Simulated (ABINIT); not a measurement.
TlBr:

```xyz
2
Lattice="0.0000 3.3420 3.3420 3.3420 0.0000 3.3420 3.3420 3.3420 0.0000" Properties=species:S:1:pos:R:3 pbc="T T T"
Tl    0.0000    0.0000    0.0000
Br    3.3420    3.3420    3.3420
```

The cell comes from a database or a generator and needn't be the stable form of this composition.

```yaml
Program: ABINIT 10.8.3 (patched build)
Task: single point
Functional: PBE
Potentials_or_basis: JTH PAW PBE v2.0
Cutoff: 599 eV
k_mesh: 7 × 7 × 7
Occupations: fermi-dirac, width 0.05 eV
Spin: no spin polarisation
```

On this cell: pressure 0.7 GPa; largest force zero by symmetry; band gap on the k mesh 2.44 eV, direct.

The same run follows on a disturbed copy (atoms moved at random, drawn with an rms of 0.05 Å):

```
Tl Br
1.0
     0.00000    3.34204    3.34204
     3.34204    0.00000    3.34204
     3.34204    3.34204    0.00000
Tl Br
1 1
Direct
  0.00251 0.00106 0.99407
  0.48750 0.50666 0.49546
```

What changes?

The energy moves by +0.6 meV/atom; pressure 0.7 GPa; largest force 0.038 eV/Å; band gap on the k mesh 2.44 eV, direct.

Forces in eV/Å, atoms in the order of the input:
```
Tl   0.015 -0.029 -0.020
Br  -0.015  0.029  0.020
```

Caveats: spin-orbit coupling is left out, which as a rule narrows the gap of such compounds by several tenths of an eV; an odd mesh through Γ misses points on the zone boundary, where band edges often lie.

Of two timed runs behind this (PBE single point; inputs of 2 atoms), the shorter took 25 s of wall time and the longer 3.2 min, on one thread of Arm Neoverse V2. Launch command: `abinit run.abi > log 2>&1`. The hosts were shared, so the times are rough.
